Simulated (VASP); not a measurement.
The system is BaPbO3.

```xyz
5
Lattice="4.3622 0.0000 0.0000 0.0000 4.3622 0.0000 0.0000 0.0000 4.3622" Properties=species:S:1:pos:R:3 pbc="T T T"
Pb    0.0000    0.0000    0.0000
Ba    2.1811    2.1811    2.1811
O     2.1811    0.0000    0.0000
O     0.0000    0.0000    2.1811
O     0.0000    2.1811    0.0000
```

The cell comes from a database or a generator and needn't be the stable form of this composition.

| Quantity | Value |
| --- | --- |
| Program | VASP 6.6.1 |
| Task | single point |
| Functional | PBEsol |
| Potentials or basis | VASP PAW PBE potentials, release 64 (Pb_d, Ba_sv, O) |
| Cutoff | 520 eV |
| k mesh | 6 × 6 × 6 |
| Occupations | fermi-dirac, width 0.05 eV |
| Spin | no spin polarisation |

On this cell: pressure -4.8 GPa; largest force zero by symmetry; band gap on the k mesh none (metal or under the smearing width).

The same run follows on a disturbed copy (atoms moved at random, drawn with an rms of 0.05 Å):

```
Pb Ba O
1.0
     4.36222    0.00000    0.00000
     0.00000    4.36222    0.00000
     0.00000    0.00000    4.36222
Pb Ba O
1 1 3
Direct
  0.00201 0.00386 0.99666
  0.51332 0.50921 0.50014
  0.49333 0.99805 0.99093
  0.00976 0.99956 0.49725
  0.00121 0.49151 0.00222
```

Task: What changes?

Result: The energy (extrapolated to zero smearing) moves by +6.7 meV/atom; pressure -4.5 GPa; largest force 0.700 eV/Å; band gap on the k mesh none (metal or under the smearing width).

Forces on the atoms (eV/Å):
```
Pb  -0.269 -0.490  0.060
Ba  -0.123 -0.042 -0.022
O    0.598 -0.079  0.005
O   -0.111 -0.082 -0.027
O   -0.095  0.694 -0.015
```

Stress tensor (GPa, compression positive):
```
-4.54 -0.01  0.02
-0.01 -4.26  0.03
 0.02  0.03 -4.68
```

Caveats: the PAW data sets were made with another functional, which shifts forces and pressure a little.

Run times: of two timed runs behind this (PBEsol single point; inputs of 5 atoms), the shorter needed 26 s of wall time and the longer 1.8 min, on 2 MPI ranks of AMD EPYC 7R13 (Zen 3). Launch command: `mpirun -np 2 vasp_std > vasp.out`. The hosts were shared with other jobs.
